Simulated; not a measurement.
Crystal: EuNi2As2.

```xyz
5
Lattice="-2.0437 2.0437 5.0634 2.0437 -2.0437 5.0634 2.0437 2.0437 -5.0634" Properties=species:S:1:pos:R:3 pbc="T T T"
Eu    0.0000    0.0000    0.0000
As    0.0000    0.0000    3.6922
As    0.0000    0.0000    6.4346
Ni    2.0437    0.0000    2.5317
Ni    0.0000    2.0437    2.5317
```

The cell is a database's computed one.

Base run:

| Quantity | Value |
| --- | --- |
| Program | unnamed code |
| Functional | RPBE |
| Potentials or basis | built-in PAW |
| Cutoff | 420 eV (not typed: the program's choice for these potentials) |
| k mesh | 9 × 9 × 9 |
| Occupations | fermi-dirac, width 0.05 eV |
| Spin | collinear spin, ferromagnetic start |
| Starting moments | [7.0, 0.0, 0.0, 1.0, 1.0] μB |

Its results: band gap on the k mesh none (metal or under the smearing width); pressure 5.0 GPa; net moment 6.83 μB per cell; site moments Eu +6.68; As -0.01; Ni -0.00 μB; largest force 0.428 eV/Å.

Q: The run is repeated on the same cell with these changes: functional from RPBE to PBE; occupations from fermi-dirac, width 0.05 eV to gaussian, width 0.012 eV. What comes out?

A: Band gap on the k mesh none (metal or under the smearing width); pressure 1.8 GPa; net moment 6.86 μB per cell; site moments Eu +6.68; As -0.01; Ni +0.01 μB; largest force 0.299 eV/Å.

Caveats: spin-orbit coupling is left out, which moves the levels of the heavy elements; without U or exact exchange the f levels are misplaced, which can close gaps and shift moments and volumes; the PAW data sets come from PBE, with cores solved anew for the run's functional, which leaves a small shift of forces and pressure (some runs).

Wall times with 5 atoms in the input: PBE single point, 40 s on 2 threads of Intel Xeon Platinum 8175M (Skylake/Cascade Lake); RPBE band structure, 75 s on 2 threads of AMD EPYC 7R43 (Zen 3). Launch command: `dft run input.yaml --threads 2 --pin off --max-ram 5632MiB --backend cpu --events-out ev --progress --plain --runs-dir out`. Each time covers all that its run computed. The hosts were shared, so the times are rough. The program was a development build.
